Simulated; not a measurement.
## Generalised stacking fault in VP₂

Computed with DFT PBE, scalar-relativistic, plane waves, PAW. The runs took a 420 eV cutoff, a Γ-centred 16×11×4 mesh and Gaussian smearing (0.15 eV). No spin polarisation. Energies are free energies at this smearing, counted from the undisturbed cell; pressure is positive in compression.

The undisturbed cell (relaxed at this level; it needn't be the usual structure):

```
V P
1.0
     0.00000    3.10657    0.00000
    -4.22805    1.55329   -0.00593
     1.44402    0.00000   12.52434
V P
4 8
Direct
  0.80734 0.38531 0.26604
  0.30734 0.38531 0.76604
  0.69266 0.61469 0.06806
  0.19266 0.61469 0.56806
  0.37237 0.25526 0.40213
  0.87237 0.25526 0.90213
  0.12763 0.74474 0.93197
  0.62763 0.74474 0.43197
  0.39984 0.20032 0.11754
  0.89984 0.20032 0.61754
  0.10016 0.79968 0.21656
  0.60016 0.79968 0.71656
```

The cut lies on the cell's a–b face, a (0 0 1) plane (indices in the standard cell, whose axes needn't be the Cartesian ones shown) of area 13.13 Å², between layers 1.70 Å apart. Vector c is tilted by f times 0·a + 1·b (length 4.504 Å) with the atoms' Cartesian places fixed: one unrelaxed fault a cell. The cell is metallic on the mesh throughout.

```tsv
f	γ (mJ/m²)
0.0000	0
0.1667	1512
0.3333	2615
0.5000	2288
0.6667	3071
```

(1) Predict the shear traction, the slope of γ along the slip (GPa) at each point.

Answers

(1)
```csv
f,"shear traction, the slope of γ along the slip (GPa)"
0.0000,0.0
0.1667,29.6
0.3333,-2.4
0.5000,3.9
0.6667,4.1
```

Cost: 5 runs of about 17 core-minutes in all, on Intel Xeon (Ice Lake) (shared hosts).